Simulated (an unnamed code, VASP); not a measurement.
This is a calculation of Cu2O (Cuprite) for VASP 6.6.1.

INCAR

```
  ALGO = Fast
  EDIFF = 1E-6
  ENCUT = 520
  GGA = PE
  ISIF = 2
  ISMEAR = 0
  LASPH = T
  LCHARG = T
  LELF = T
  LREAL = F
  LVHAR = T
  LWAVE = F
  NELM = 60
  PREC = Accurate
  SIGMA = 0.011
```

The input KPOINTS:

```
k-points
0
Gamma
  6 6 6
```

Contents of POSCAR:

```
Cu2O
1.0
    4.2600000000      0.0000000000      0.0000000000
    0.0000000000      4.2600000000      0.0000000000
    0.0000000000      0.0000000000      4.2600000000
Cu O
4 2
Direct
    0.7500000000      0.2500000000      0.7500000000
    0.7500000000      0.7500000000      0.2500000000
    0.2500000000      0.7500000000      0.7500000000
    0.2500000000      0.2500000000      0.2500000000
    0.5000000000      0.5000000000      0.5000000000
    0.0000000000      0.0000000000      0.0000000000
```

Potentials or basis: VASP PAW PBE potentials, release 64 (Cu, O).

Launch:

```sh
$ cat potpaw_PBE.64/Cu/POTCAR potpaw_PBE.64/O/POTCAR > POTCAR
$ mpirun -np 1 vasp_std > vasp.out
```

Set up the same calculation for the unnamed code. Potentials there: unnamed-code PAW.

As run (the cutoff follows the program's own potentials):

The input input.yaml:

```yaml
crystal:
  lattice:
    - [4.26, 0.0, 0.0]
    - [0.0, 4.26, 0.0]
    - [0.0, 0.0, 4.26]
  atoms:
    - { symbol: Cu, position: [0.75, 0.25, 0.75] }
    - { symbol: Cu, position: [0.75, 0.75, 0.25] }
    - { symbol: Cu, position: [0.25, 0.75, 0.75] }
    - { symbol: Cu, position: [0.25, 0.25, 0.25] }
    - { symbol: O, position: [0.5, 0.5, 0.5] }
    - { symbol: O, position: [0.0, 0.0, 0.0] }
hamiltonian:
  xc: pbe
  pseudopotentials: { kind: paw }
kpoints:
  mp_grid: { grid: [6, 6, 6] }
scf:
  occupations: { method: gaussian, width: 0.011 }
output:
  forces: true
  stress: true
  eigenvalues: true
```

Potentials or basis: unnamed-code PAW.

Command:

```console
$ dft run input.yaml --threads 2 --pin off --max-ram 5632MiB --backend cpu --events-out ev --progress --plain --runs-dir out
```

Both were run:

|  | VASP | unnamed code | unnamed code less VASP |
| --- | --- | --- | --- |
| gap on the k mesh at the Fermi level (eV) | 0.54 | 0.53 | -0.005 |
| least direct gap on the mesh (eV) | 0.54 | 0.53 | -0.005 |
| pressure (GPa) | 4.1 | 3.2 | -0.86 |

With one functional, cell and mesh, what is left measures potentials, basis and numerics. The two sets of potentials don't hold the same shells in valence.

Caveats: the pressure holds a Pulay correction of +0.4 GPa for the finite cutoff (unnamed code). A k mesh can miss the band edges.

Cost of the runs:

|  | VASP | unnamed code |
| --- | --- | --- |
| wall time | not given | 5 s |
| run on | 1 core | 2 threads |
| processor | Intel Xeon 6975P-C (Granite Rapids) | Intel Xeon at 2.5 GHz (Skylake/Cascade Lake) |
| launch command | `mpirun -np 1 vasp_std > vasp.out` | `dft run input.yaml --threads 2 --pin off --max-ram 5632MiB --backend cpu --events-out ev --progress --plain --runs-dir out` |

Each time is that of a single run on a host shared with other jobs, which can slow it. A time includes anything else that the run computed. The unnamed code was a development build.
